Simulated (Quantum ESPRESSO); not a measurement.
# ZnSe (Stilleite) (F-43m) in Quantum ESPRESSO: a series of runs

The runs below take ZnSe (Stilleite) through phonons, dielectric tensor, with PBE.

Program: Quantum ESPRESSO 7.5. These are calculated values, not measurements. Logs are shortened: lines on timing, memory, paths and dates and some standing lists are left out, and cuts for length are marked.

**Measured values to compare with.**

From a printed reference work, textbook, for a bulk crystal of ZnSe: high-frequency dielectric constant 5.9.

How close the calculation comes is told below.

## Step 1: The structure

Symmetry: F-43m, No. 216, cubic system. The conventional cell has a = 5.668 Å, b = 5.668 Å, c = 5.668 Å, α = 90.00°, β = 90.00°, γ = 90.00°. Around Se (site symmetry -43m) lie 4 Zn at 2.45 Å. Zn (site symmetry -43m) has 4 Se at 2.45 Å as nearest neighbours.

## Step 2: Phonons, PBE, target pressure 40 GPa, at which the enthalpy is minimised

pw.in reads:

```
&CONTROL
  calculation = 'scf'
  prefix = 'pwscf'
  outdir = './tmp'
  pseudo_dir = './pseudo'
  tprnfor = .true.
  tstress = .true.
  disk_io = 'low'
/
&SYSTEM
  ibrav = 0
  A = 4.00759839
  nat = 2
  ntyp = 2
  ecutwfc = 86
  nbnd = 26
  occupations = 'smearing'
  smearing = 'fd'
  degauss = 0.00367493
/
&ELECTRONS
  conv_thr = 4d-10
  electron_maxstep = 120
  mixing_beta = 0.5
/
ATOMIC_SPECIES
Se    78.9710 Se.upf
Zn    65.3800 Zn.upf
CELL_PARAMETERS alat
   0.0000000000    0.7071067817    0.7071067817
   0.7071067817    0.0000000000    0.7071067817
   0.7071067817    0.7071067817    0.0000000000
ATOMIC_POSITIONS alat
Se     1.0606601726    1.0606601726    1.0606601726
Zn     0.0000000000    0.0000000000    0.0000000000
K_POINTS automatic
4 4 4 1 1 1
```

relax.in reads:

```
&CONTROL
  calculation = 'vc-relax'
  prefix = 'pwscf'
  outdir = './tmp'
  pseudo_dir = './pseudo'
  tprnfor = .true.
  tstress = .true.
  disk_io = 'low'
  nstep = 40
  forc_conv_thr = 0.0001
  etot_conv_thr = 1d-06
/
&SYSTEM
  ibrav = 0
  A = 4.00759839
  nat = 2
  ntyp = 2
  ecutwfc = 86
  nbnd = 26
  occupations = 'smearing'
  smearing = 'fd'
  degauss = 0.00367493
/
&ELECTRONS
  conv_thr = 4d-10
  electron_maxstep = 120
  mixing_beta = 0.5
/
&IONS
  ion_dynamics = 'bfgs'
/
&CELL
  cell_dynamics = 'bfgs'
  press = 400
  press_conv_thr = 0.2
/
ATOMIC_SPECIES
Se    78.9710 Se.upf
Zn    65.3800 Zn.upf
CELL_PARAMETERS alat
   0.0000000000    0.7071067817    0.7071067817
   0.7071067817    0.0000000000    0.7071067817
   0.7071067817    0.7071067817    0.0000000000
ATOMIC_POSITIONS alat
Se     1.0606601726    1.0606601726    1.0606601726
Zn     0.0000000000    0.0000000000    0.0000000000
K_POINTS automatic
4 4 4 1 1 1
```

scf2.in reads:

```
&CONTROL
  calculation = 'scf'
  prefix = 'pwscf'
  outdir = './tmp'
  pseudo_dir = './pseudo'
  tprnfor = .true.
  tstress = .true.
  disk_io = 'low'
/
&SYSTEM
  ibrav = 0
  A = 3.62900437
  nat = 2
  ntyp = 2
  ecutwfc = 86
  nbnd = 26
  occupations = 'fixed'
/
&ELECTRONS
  conv_thr = 1d-13
  electron_maxstep = 120
  mixing_beta = 0.5
  startingpot = 'file'
  startingwfc = 'file'
/
ATOMIC_SPECIES
Se    78.9710 Se.upf
Zn    65.3800 Zn.upf
CELL_PARAMETERS alat
   0.0000000000    0.7071067811    0.7071067811
   0.7071067811    0.0000000000    0.7071067811
   0.7071067811    0.7071067811    0.0000000000
ATOMIC_POSITIONS alat
Se     1.0606601717    1.0606601717    1.0606601717
Zn     0.0000000000    0.0000000000    0.0000000000
K_POINTS automatic
4 4 4 1 1 1
```

ph.in reads:

```
phonons of ZnSe
&INPUTPH
  prefix = 'pwscf'
  outdir = './tmp'
  tr2_ph = 1d-18
  fildyn = 'dyn'
  niter_ph = 90
  alpha_mix(1) = 0.7
  epsil = .true.
/
0.0000000000 0.0000000000 0.0000000000
```

dynmat.in reads:

```
&INPUT
  fildyn = 'dyn'
  asr = 'crystal'
  lperm = .true.
  filout = 'dynmat.disp'
  fileig = 'dynmat.eig'
/
```

dynmat_lo.in reads:

```
&INPUT
  fildyn = 'dyn'
  asr = 'crystal'
  filout = 'dynmat_lo.disp'
  fileig = 'dynmat_lo.eig'
  q(1) = 0
  q(2) = 0
  q(3) = 1
/
```

Potentials or basis: unnamed-code NC SR PBE.

Run with:

```
$ OMP_NUM_THREADS=1 mpirun -n 4 pw.x -nk 2 -in pw.in > pw.out
$ OMP_NUM_THREADS=1 mpirun -n 4 pw.x -nk 2 -in relax.in > relax.out
$ OMP_NUM_THREADS=1 mpirun -n 4 pw.x -nk 2 -in scf2.in > scf2.out
$ OMP_NUM_THREADS=1 mpirun -n 4 ph.x -nk 2 -in ph.in > ph.out
$ OMP_NUM_THREADS=1 mpirun -n 1 dynmat.x -in dynmat.in > dynmat.out
$ OMP_NUM_THREADS=1 mpirun -n 1 dynmat.x -in dynmat_lo.in > dynmat_lo.out
```

pw.out:

```text
[... set-up lines left out ...]
     Self-consistent Calculation

     iteration #  1     ecut=    86.00 Ry     beta= 0.50
     Davidson diagonalization with overlap
     ethr =  1.00E-02,  avg # of iterations =  5.4

     Threshold (ethr) on eigenvalues was too large:
     Diagonalizing with lowered threshold

     Davidson diagonalization with overlap
     ethr =  1.90E-04,  avg # of iterations =  4.3

     total energy              =    -660.58486300 Ry
     estimated scf accuracy    <       0.06847471 Ry

     iteration #  2     ecut=    86.00 Ry     beta= 0.50
     Davidson diagonalization with overlap
     ethr =  1.90E-04,  avg # of iterations =  2.0

     total energy              =    -660.60129120 Ry
     estimated scf accuracy    <       0.00750301 Ry

     iteration #  3     ecut=    86.00 Ry     beta= 0.50
     Davidson diagonalization with overlap
     ethr =  2.08E-05,  avg # of iterations =  2.9

     total energy              =    -660.60231284 Ry
     estimated scf accuracy    <       0.00094026 Ry

     iteration #  4     ecut=    86.00 Ry     beta= 0.50
     Davidson diagonalization with overlap
     ethr =  2.61E-06,  avg # of iterations =  2.7

     total energy              =    -660.60236807 Ry
     estimated scf accuracy    <       0.00003822 Ry

     iteration #  5     ecut=    86.00 Ry     beta= 0.50
     Davidson diagonalization with overlap
     ethr =  1.06E-07,  avg # of iterations =  2.0

     total energy              =    -660.60237245 Ry
     estimated scf accuracy    <       0.00000225 Ry

     iteration #  6     ecut=    86.00 Ry     beta= 0.50
     Davidson diagonalization with overlap
     ethr =  6.26E-09,  avg # of iterations =  2.1

     total energy              =    -660.60237279 Ry
     estimated scf accuracy    <       0.00000009 Ry

     iteration #  7     ecut=    86.00 Ry     beta= 0.50
     Davidson diagonalization with overlap
     ethr =  2.55E-10,  avg # of iterations =  2.4

     total energy              =    -660.60237282 Ry
     estimated scf accuracy    <       0.00000002 Ry

     iteration #  8     ecut=    86.00 Ry     beta= 0.50
     Davidson diagonalization with overlap
     ethr =  5.72E-11,  avg # of iterations =  2.0

     total energy              =    -660.60237282 Ry
     estimated scf accuracy    <          1.1E-09 Ry

     iteration #  9     ecut=    86.00 Ry     beta= 0.50
     Davidson diagonalization with overlap
     ethr =  2.98E-12,  avg # of iterations =  2.0

     total energy              =    -660.60237282 Ry
     estimated scf accuracy    <          7.4E-10 Ry

     iteration # 10     ecut=    86.00 Ry     beta= 0.50
     Davidson diagonalization with overlap
     ethr =  2.06E-12,  avg # of iterations =  2.0

     End of self-consistent calculation

          k = 0.0884 0.0884 0.0884 (  4147 PWs)   bands (ev):

  -116.8192 -70.9772 -70.9772 -70.9772 -38.5339 -38.5339 -38.5339 -38.5292
   -38.5292  -4.7757   1.8534   1.8623   1.8623   2.2140   2.2140   7.0683
     8.2318   8.2318  10.6583  14.1387  14.4537  14.4537  19.0820  19.0820
    19.1846  20.8378

          k = 0.2652 0.2652-0.0884 (  4133 PWs)   bands (ev):

  -116.8192 -70.9772 -70.9772 -70.9772 -38.5339 -38.5338 -38.5338 -38.5292
   -38.5292  -4.3452   1.9186   1.9224   1.9677   2.2038   2.2354   4.8070
     6.9166   7.8571  11.8553  14.5854  14.9966  15.2585  18.1466  19.7372
    20.8096  22.9689

          k =-0.2652-0.2652 0.4419 (  4138 PWs)   bands (ev):

  -116.8192 -70.9772 -70.9772 -70.9772 -38.5339 -38.5338 -38.5337 -38.5292
   -38.5292  -4.0534   1.9351   1.9573   2.1912   2.2359   2.3564   3.3851
     6.8361   7.2868  11.7175  14.2745  15.3223  16.8048  19.3651  20.8206
    21.5319  22.4079

          k =-0.0884-0.0884 0.2652 (  4125 PWs)   bands (ev):

  -116.8192 -70.9772 -70.9772 -70.9772 -38.5339 -38.5338 -38.5338 -38.5292
   -38.5292  -4.5338   1.8556   1.9133   1.9172   2.1988   2.2287   5.7795
     7.5810   7.6282  11.8104  13.3946  15.2960  15.4450  17.5104  19.9464
    20.5004  22.0904

          k = 0.4419 0.0884 0.0884 (  4116 PWs)   bands (ev):

  -116.8192 -70.9772 -70.9772 -70.9772 -38.5340 -38.5337 -38.5337 -38.5293
   -38.5291  -4.1587   1.8766   1.9997   2.0156   2.2214   2.2468   4.6196
     6.5952   6.8314  12.1665  12.8464  15.9567  16.9387  18.4757  21.3763
    22.4629  24.0082

          k =-0.0884-0.4419 0.6187 (  4141 PWs)   bands (ev):

  -116.8192 -70.9772 -70.9772 -70.9772 -38.5339 -38.5337 -38.5336 -38.5292
   -38.5291  -3.8594   1.9502   2.0372   2.1496   2.2248   2.4606   3.7140
     5.5091   6.3278  12.7605  13.9869  15.6659  17.4681  18.8323  21.6029
    22.5406  24.0468

          k = 0.0884-0.2652 0.4419 (  4138 PWs)   bands (ev):

  -116.8192 -70.9772 -70.9772 -70.9772 -38.5339 -38.5338 -38.5337 -38.5292
   -38.5291  -4.0658   1.9414   1.9729   2.1044   2.2278   2.2802   4.0419
     6.1152   7.1026  12.6485  13.9457  15.0919  16.6386  18.7788  20.9913
    22.0918  22.6778

          k =-0.6187 0.0884 0.0884 (  4135 PWs)   bands (ev):

  -116.8192 -70.9772 -70.9772 -70.9772 -38.5341 -38.5336 -38.5336 -38.5293
   -38.5291  -3.8646   1.8989   2.0757   2.0927   2.2551   2.3786   3.7929
     5.9169   6.3679  11.7129  12.5056  17.6968  18.5210  19.5075  22.0409
    22.7123  23.4810

          k = 0.2652 0.2652 0.2652 (  4158 PWs)   bands (ev):

  -116.8192 -70.9772 -70.9772 -70.9772 -38.5339 -38.5338 -38.5338 -38.5292
   -38.5292  -4.2217   1.9250   1.9250   2.1035   2.2262   2.2262   3.9019
     7.6254   7.6254  11.0158  14.8470  14.8470  16.4061  18.8287  19.9561
    19.9561  23.8416

          k =-0.2652-0.2652 0.7955 (  4137 PWs)   bands (ev):

  -116.8192 -70.9772 -70.9772 -70.9772 -38.5339 -38.5337 -38.5337 -38.5292
   -38.5291  -3.9413   1.9453   2.0022   2.1827   2.2217   2.4076   3.6429
     5.5869   7.0464  12.3363  14.5497  16.2973  16.5362  18.5407  19.5880
    22.5026  24.1003

     the Fermi energy is     9.6322 ev

!    total energy              =    -660.60237282 Ry
     estimated scf accuracy    <          3.0E-12 Ry
     smearing contrib. (-TS)   =      -0.00000000 Ry
     internal energy E=F+TS    =    -660.60237282 Ry

     The total energy is F=E-TS. E is the sum of the following terms:
     one-electron contribution =    -488.37553323 Ry
     hartree contribution      =     249.91244850 Ry
     xc contribution           =     -93.39615840 Ry
     ewald contribution        =    -328.74312970 Ry

     convergence has been achieved in  10 iterations

     Forces acting on atoms (cartesian axes, Ry/au):

     atom    1 type  1   force =     0.00000000    0.00000000   -0.00000000
     atom    2 type  2   force =     0.00000000   -0.00000000   -0.00000000

     Total force =     0.000000     Total SCF correction =     0.000000

     Computing stress (Cartesian axis) and pressure

          total   stress  (Ry/bohr**3)                   (kbar)     P=       20.93
   0.00014229  -0.00000000  -0.00000000           20.93       -0.00       -0.00
  -0.00000000   0.00014229  -0.00000000           -0.00       20.93       -0.00
  -0.00000000  -0.00000000   0.00014229           -0.00       -0.00       20.93

=------------------------------------------------------------------------------=
   JOB DONE.
=------------------------------------------------------------------------------=
```

relax.out:

```text
[... set-up lines left out ...]
     Self-consistent Calculation

     iteration #  1     ecut=    86.00 Ry     beta= 0.50
     Davidson diagonalization with overlap
     ethr =  1.00E-02,  avg # of iterations =  5.4
[... 1205 lines left out ...]
     ethr =  2.09E-04,  avg # of iterations =  2.0
[... 167 lines left out ...]
          total   stress  (Ry/bohr**3)                   (kbar)     P=      400.01
   0.00271922  -0.00000000  -0.00000000          400.01       -0.00       -0.00
  -0.00000000   0.00271922  -0.00000000           -0.00      400.01       -0.00
  -0.00000000  -0.00000000   0.00271922           -0.00       -0.00      400.01

=------------------------------------------------------------------------------=
   JOB DONE.
=------------------------------------------------------------------------------=
```

Wall time 3.7 min (4 MPI ranks of Arm Neoverse V1, shared host); peak memory 0.28 GiB.

Results:

```yaml
Free_energy: -8986.7402 eV
Relaxed_volume: 16.90 Å³/atom
Relaxed_cell: a = 3.629 Å, b = 3.629 Å, c = 3.629 Å, α = 60.00°, β = 60.00°, γ = 60.00°
Space_group_after_relaxing_to_0.05_Å: F-43m (No. 216)
Pressure_after_relaxing: 40.0 GPa
Electronic_dielectric_tensor_diagonal: 7.26
Born_charges_mean_of_the_diagonal: Se -1.59; Zn +1.55 e
Highest_phonon_frequency_at_Γ_LO-TO_splitting_left_out: 329 cm⁻¹
Static_dielectric_tensor_diagonal: 8.19
```

Step by step:
```tsv
step	energy change (eV)	largest force (eV/Å)	pressure (GPa)	volume (Å³)
1	0.0000	0.0000	2.09	45.51
2	0.5476	0.0000	22.58	37.27
3	1.6240	0.0000	50.16	32.33
4	1.1649	0.0000	38.81	33.99
5	1.2097	0.0000	39.93	33.81
6	1.2124	0.0000	40.00	33.79
```

Final structure:
```
CELL_PARAMETERS angstrom
0.00000 2.56609 2.56609
2.56609 0.00000 2.56609
2.56609 2.56609 0.00000
ATOMIC_POSITIONS crystal
Se 0.75000 0.75000 0.75000
Zn 0.00000 0.00000 0.00000
```

Phonon frequencies in cm⁻¹ (negative: imaginary):
| q point | frequencies |
| --- | --- |
| (0.000, 0.000, 0.000) | -2 -2 -2 329 329 329 |

Electronic dielectric tensor:
```
7.26 0.00 0.00
0.00 7.26 0.00
0.00 0.00 7.26
```

Born effective charge tensors (e):
atom 1, Se
```
-1.59  0.00  0.00
 0.00 -1.59  0.00
 0.00  0.00 -1.59
```
atom 2, Zn
```
1.55 0.00 0.00
0.00 1.55 0.00
0.00 0.00 1.55
```

Optical modes at Γ, degenerate ones joined, polar ones without the macroscopic field:
```
cm⁻¹  components  symmetry     active in  IR intensity, summed ((D/Å)²/amu)
 329           3        T2  IR and Raman                               4.78
```

Zone-centre frequencies without and with the macroscopic field along z (cm⁻¹):
```tsv
	optical modes in rising order
without	329 329 329
with the field	329 329 349
```

Static dielectric tensor, electrons and zone-centre modes:
```
8.19 0.00 0.00
0.00 8.19 0.00
0.00 0.00 8.19
```

Caveat: the volume moved by over 15 % at a fixed basis, so the end points are rough; the cell is more than 3 GPa from zero pressure, which shifts response properties.

[end of part 1 of 4]
